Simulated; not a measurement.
CrClO:

```
Cr Cl O
1.0
     3.19008    0.00000    0.00000
     0.00000    3.86656    0.00000
     0.00000    0.00000    7.95246
Cr Cl O
2 2 2
Cartesian
  1.5950 1.9333 7.1092
  0.0000 0.0000 0.8433
  1.5950 0.0000 2.5335
  0.0000 1.9333 5.4190
  0.0000 1.9333 0.4150
  1.5950 0.0000 7.5375
```

The cell is a database's computed one.

Base run:

* Program: an electronic-structure code
* Functional: PBEsol
* Potentials or basis: built-in PAW
* Cutoff: 420 eV
* Density cutoff: 1680 eV
* k mesh: 8 × 7 × 4
* Occupations: fermi-dirac, width 0.05 eV
* Spin: collinear spin, ferromagnetic start
* Starting moments: [3.0, 3.0, 0.0, 0.0, 0.0, 0.0] μB
* Hubbard terms: Cr d U = 6 eV

Its results: band gap on the k mesh 1.91 eV, indirect (least direct gap 2.10 eV); pressure 2.1 GPa; net moment 6.00 μB per cell; site moments Cr +2.56; Cl -0.07; O -0.11 μB; largest force 0.183 eV/Å.

Task: The run is repeated on the same cell with these changes: hubbard terms from Cr d U = 6 eV to none; hubbard projectors from ortho-atomic (the default) to none. What comes out?

Result: Band gap on the k mesh 0.59 eV, indirect (least direct gap 0.70 eV); pressure -2.6 GPa; net moment 6.00 μB per cell; site moments Cr +2.40; Cl +0.01; O +0.00 μB; largest force 0.247 eV/Å.

The U term pushes filled and empty states of the shell apart.

Caveats: this functional lacks dispersion, which binds the layers, so the pressure and a relaxed spacing across them are unreliable; only a ferromagnetic start was run, and an antiferromagnetic order may lie lower in energy; the PAW data sets come from PBE, with cores solved anew for the run's functional, which leaves a small shift of forces and pressure; the magnetic or orbital state may not be the lowest (some runs).

A k mesh can miss the band edges.

Not every run made on this cell is shown here.

Wall-clock times with 6 atoms in the input: PBEsol band structure, 66 s; PBEsol+U band structure, 98 s. They ran on 2 threads of Intel Xeon Platinum 8259CL (Skylake/Cascade Lake). Launch command: `dft run input.yaml --threads 2 --pin off --max-ram 5632MiB --backend cpu --events-out ev --progress --plain --runs-dir out`. The times give a sense of scale, and aren't a controlled comparison. The hosts were shared, so the times are rough. The program was a development build.
